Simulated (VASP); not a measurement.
Input and output of a VASP PBE single-point calculation on Cu$_{3}$N (strained measured structure)

INCAR

```
LCHARG = .FALSE.
LASPH = .TRUE.
NSW = 0
ISIF = 2
ENCUT = 520
NELM = 120
LWAVE = .FALSE.
GGA = PE
LREAL = .FALSE.
IBRION = -1
NBANDS = 27
SIGMA = 0.02
EDIFF = 1E-7
PREC = Accurate
ISMEAR = -1
```

KPOINTS

```
KPOINTS created by Atomic Simulation Environment
0
Gamma
6 6 6
0 0 0
```

KPOINTS_OPT

```
special points
6
Reciprocal
0.0000000000 0.0000000000 0.0000000000 1
0.0000000000 0.5000000000 0.0000000000 1
0.5000000000 0.5000000000 0.0000000000 1
0.5000000000 0.5000000000 0.5000000000 1
0.5000000000 0.5000000000 0.3000000000 1
0.0000000000 0.5000000000 0.5000000000 1
```

POSCAR

```
Cu N
 1.0000000000000000
     3.7893700817000000    0.0000000000000000    0.0000000000000000
     0.0000000000000000    3.7893700817000000    0.0000000000000000
     0.0000000000000000    0.0000000000000000    3.8473474438999999
 Cu  N
   3   1
Cartesian
  1.8946850408500000  0.0000000000000000  0.0000000000000000
  0.0000000000000000  1.8946850408500000  0.0000000000000000
  0.0000000000000000  0.0000000000000000  1.9236737219500000
  0.0000000000000000  0.0000000000000000  0.0000000000000000
```

VASP ran with the recommended PBE PAW datasets (38 valence electrons in the cell).

Command

```
mpirun -np 1 vasp_std
```

From OUTCAR

```
k-points           NKPTS =     40   k-points in BZ     NKDIM =     40   number of bands    NBANDS=     27

   NELECT =      38.0000    total number of electrons

   dimension x,y,z NGX =    28 NGY =   28 NGZ =   30
   dimension x,y,z NGXF=    56 NGYF=   56 NGZF=   60

  energy-cutoff  :      520.00
  volume of cell :       55.25
      direct lattice vectors                 reciprocal lattice vectors
     3.789370082  0.000000000  0.000000000     0.263896104  0.000000000  0.000000000
     0.000000000  3.789370082  0.000000000     0.000000000  0.263896104  0.000000000
     0.000000000  0.000000000  3.847347444     0.000000000  0.000000000  0.259919338

 k-points in reciprocal lattice and weights: KPOINTS created by Atomic Simulation Env
   0.00000000  0.00000000  0.00000000       0.005
   0.16666667  0.00000000  0.00000000       0.019
   0.33333333  0.00000000  0.00000000       0.019
   0.50000000  0.00000000  0.00000000       0.009
   0.16666667  0.16666667  0.00000000       0.019
   0.33333333  0.16666667  0.00000000       0.037
   0.50000000  0.16666667  0.00000000       0.019
   0.33333333  0.33333333  0.00000000       0.019
   ...

 E-fermi :   5.0667

 k-point     1 :       0.0000    0.0000    0.0000
  band No.  band energies     occupation
      1     -11.8903      2.00000
      2      -0.2984      2.00000
      3       0.1604      2.00000
      4       0.1970      2.00000
      5       0.1970      2.00000
      6       1.0640      2.00000
      7       1.1076      2.00000
      8       1.1076      2.00000
      9       1.4700      2.00000
     10       1.5331      2.00000
     11       2.4120      2.00000
     12       2.4355      2.00000
     13       2.5969      2.00000
     14       2.5969      2.00000
     15       2.6353      2.00000
     16       3.1414      2.00000
     17       3.1424      2.00000
     18       3.1424      2.00000
     19       3.1779      2.00000
     20       5.9803      0.00000
     21      10.1486      0.00000
     22      10.4015      0.00000
     23      11.4491      0.00000
     24      11.6462      0.00000
     25      11.6462      0.00000
     26      17.1634      0.00000
     27      17.2789      0.00000

 k-point     2 :       0.1667    0.0000    0.0000
  band No.  band energies     occupation
      1     -11.7885      2.00000
      2      -0.8511      2.00000
      3      -0.1055      2.00000
      4      -0.0796      2.00000
      5       0.0655      2.00000
      6       1.1372      2.00000
      7       1.3304      2.00000
      8       1.3632      2.00000
      9       1.5208      2.00000
     10       1.6084      2.00000
     11       2.4321      2.00000
     12       2.5664      2.00000
     13       2.6031      2.00000
     14       2.6354      2.00000
     15       2.7215      2.00000
     16       3.1112      2.00000
     17       3.1425      2.00000
     18       3.2243      2.00000
     19       3.2269      2.00000
     20       6.2685      0.00000
     21       9.2862      0.00000
     22      10.3850      0.00000
     23      11.5777      0.00000
     24      11.7817      0.00000
     25      12.9325      0.00000
     26      15.8425      0.00000
     27      16.0883      0.00000

 k-point     3 :       0.3333    0.0000    0.0000
  band No.  band energies     occupation
      1     -11.5695      2.00000
      2      -2.0548      2.00000
      3      -0.4437      2.00000
      4      -0.4224      2.00000
      5       0.5858      2.00000
      6       1.2006      2.00000
      7       1.5019      2.00000
      8       1.6169      2.00000
      9       1.6403      2.00000
     10       1.8843      2.00000
     11       2.4330      2.00000
     12       2.5011      2.00000
     13       2.6144      2.00000
     14       2.6341      2.00000
     15       2.6799      2.00000
     16       2.9327      2.00000
     17       3.1427      2.00000
     18       3.4442      2.00000
     19       3.4486      2.00000
     20       6.5599      0.00000
     21       8.4654      0.00000
     22      10.9371      0.00000
     23      11.8663      0.00000
     24      12.0934      0.00000
     25      13.7353      0.00000
     26      14.7044      0.00000
     27      14.8719      0.00000

 k-point     4 :       0.5000    0.0000    0.0000
  band No.  band energies     occupation
      1     -11.4508      2.00000
      2      -2.5607      2.00000
      3      -0.5730      2.00000
      4      -0.5526      2.00000
      5       1.1124      2.00000
      6       1.2348      2.00000
      7       1.3423      2.00000
      8       1.7037      2.00000
      9       1.7222      2.00000
     10       2.0868      2.00000
     11       2.4077      2.00000
     12       2.4567      2.00000
     13       2.4658      2.00000
     14       2.6186      2.00000
     15       2.6325      2.00000
     16       2.7944      2.00000
     17       3.1429      2.00000
     18       3.5808      2.00000
     19       3.5830      2.00000
     20       6.5225      0.00000
     21       8.3427      0.00000
     22      11.7359      0.00000
     23      12.0408      0.00000
     24      12.2905      0.00000
     25      12.3542      0.00000
     26      14.1287      0.00000
     27      14.2853      0.00000

 k-point     5 :       0.1667    0.1667    0.0000
  band No.  band energies     occupation
      1     -11.6863      2.00000
      2      -0.9694      2.00000
      3      -0.8842      2.00000
      4      -0.3102      2.00000
      5       0.2890      2.00000
      6       1.2677      2.00000
      7       1.4500      2.00000
      8       1.4651      2.00000
      9       1.6017      2.00000
     10       1.6487      2.00000
     11       2.4926      2.00000
     12       2.5449      2.00000
     13       2.5592      2.00000
     14       2.6454      2.00000
     15       2.7095      2.00000
     16       3.0500      2.00000
     17       3.0504      2.00000
     18       3.4008      2.00000
     19       3.4996      2.00000
     20       6.5864      0.00000
     21       9.3187      0.00000
     22       9.5130      0.00000
     23      11.7160      0.00000
     24      12.0000      0.00000
     25      14.1037      0.00000
     26      14.1783      0.00000
     27      15.4504      0.00000

 k-point     6 :       0.3333    0.1667    0.0000
  band No.  band energies     occupation
      1     -11.4662      2.00000
      2      -2.0960      2.00000
      3      -1.0988      2.00000
      4      -0.6044      2.00000
      5       0.7787      2.00000
      6       1.3818      2.00000
      7       1.5946      2.00000
      8       1.6774      2.00000
      9       1.6872      2.00000
     10       1.9157      2.00000
     11       2.3635      2.00000
     12       2.3928      2.00000
     13       2.5500      2.00000
     14       2.6846      2.00000
     15       2.7679      2.00000
     16       2.8993      2.00000
     17       2.9825      2.00000
     18       3.6726      2.00000
     19       3.6986      2.00000
     20       7.0161      0.00000
     21       8.2588      0.00000
     22       9.8705      0.00000
     23      12.0342      0.00000
     24      12.0580      0.00000
     25      13.3023      0.00000
     26      14.3678      0.00000
     27      15.7596      0.00000

 k-point     7 :       0.5000    0.1667    0.0000
  band No.  band energies     occupation
      1     -11.3468      2.00000
      2      -2.5902      2.00000
      3      -1.1797      2.00000
      4      -0.7221      2.00000
      5       1.2749      2.00000
      6       1.4284      2.00000
      7       1.4491      2.00000
      8       1.7550      2.00000
      9       1.7884      2.00000
     10       2.1072      2.00000
     11       2.2341      2.00000
     12       2.3447      2.00000
     13       2.5102      2.00000
     14       2.7029      2.00000
     15       2.7356      2.00000
     16       2.7808      2.00000
     17       2.9588      2.00000
     18       3.7293      2.00000
     19       3.8155      2.00000
     20       7.0914      0.00000
     21       7.9519      0.00000
     22      10.2311      0.00000
     23      11.3187      0.00000
     24      12.2356      0.00000
     25      13.8572      0.00000
     26      14.4762      0.00000
     27      14.6566      0.00000

 ...

  Total        1.2190543      1.2190543      0.1866259      0.0000000      0.0000000      0.0000000
  in kB       35.3539707     35.3539707      5.4123637      0.0000000      0.0000000      0.0000000
  external PRESSURE =      25.3734350 kB  Pullay stress =       0.0000000 kB

 POSITION                                       TOTAL-FORCE (eV/Angst)
 -----------------------------------------------------------------------------------
      1.89469      0.00000      0.00000         0.000000      0.000000      0.000000
      0.00000      1.89469      0.00000         0.000000      0.000000      0.000000
      0.00000      0.00000      1.92367         0.000000      0.000000      0.000000
      0.00000      0.00000      0.00000         0.000000      0.000000      0.000000
 -----------------------------------------------------------------------------------
    total drift:                               -0.000000      0.000000     -0.000000

  FREE ENERGIE OF THE ION-ELECTRON SYSTEM (eV)
  ---------------------------------------------------
  free  energy   TOTEN  =       -18.3679148352 eV

  energy  without entropy=      -18.3678588160  energy(sigma->0) =      -18.36788683
```

The gap between bands v and c is 0.19 eV and the least direct gap is 0.69 eV. The pressure is 2.5 GPa.

Band v is the last that the valence electrons fill when counted band by band, and c is the next.

The run took about 50 s on one core of a shared host (Intel Xeon Platinum 8488C) and held 0.22 GiB at most.
